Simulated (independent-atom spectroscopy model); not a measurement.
## LiPtF₆: photoelectron survey

Material: LiPtF₆, density 5.564 g/cm³ (from a DFT-relaxed cell). Simulated without chemical shifts from Dirac-Slater cross sections, dipole angular factors and TPP-2M paths; analyser transmission is flat. The TPP-2M gap parameter is set to 0, which shortens the paths if the solid is an insulator. Listed are full shells bound by more than 14 eV, with kinetic energy above 150 eV and area above 1 % of the strongest (a doublet is listed only if both partners pass the cuts on binding and kinetic energy, and then whole if its stronger partner passes 1 %); Auger lines and the 2s levels of N, O and F are left out, and shallow levels are bands in real solids.

Input settings:

```yaml
task: "xps"
elements: ["Li", "Pt", "F"]
counts: [1, 1, 6]
density: 5.564   # g/cm^3
photon_energy: 1486.7   # eV
source_analyser_angle: 54.7   # deg
valence_electrons: 53
tpp_gap_parameter: 0.0   # eV
```

Conditions: photon energy 1486.7 eV, 54.7° between source and analyser.

```tsv
binding energy (eV)	assignment	relative intensity
51.7	Pt 5p3/2	6.1
65.3	Pt 5p1/2	2.6
71.2	Pt 4f7/2	49.6
74.5	Pt 4f5/2	39.0
101.7	Pt 5s	2.6
314.6	Pt 4d5/2	56.8
331.6	Pt 4d3/2	38.6
519.4	Pt 4p3/2	25.2
609.1	Pt 4p1/2	8.7
685.4	F 1s	100.0
725.4	Pt 4s	7.1
```

No peak is listed for Li: its lines are not excited, lie outside the range or fall under the cut.
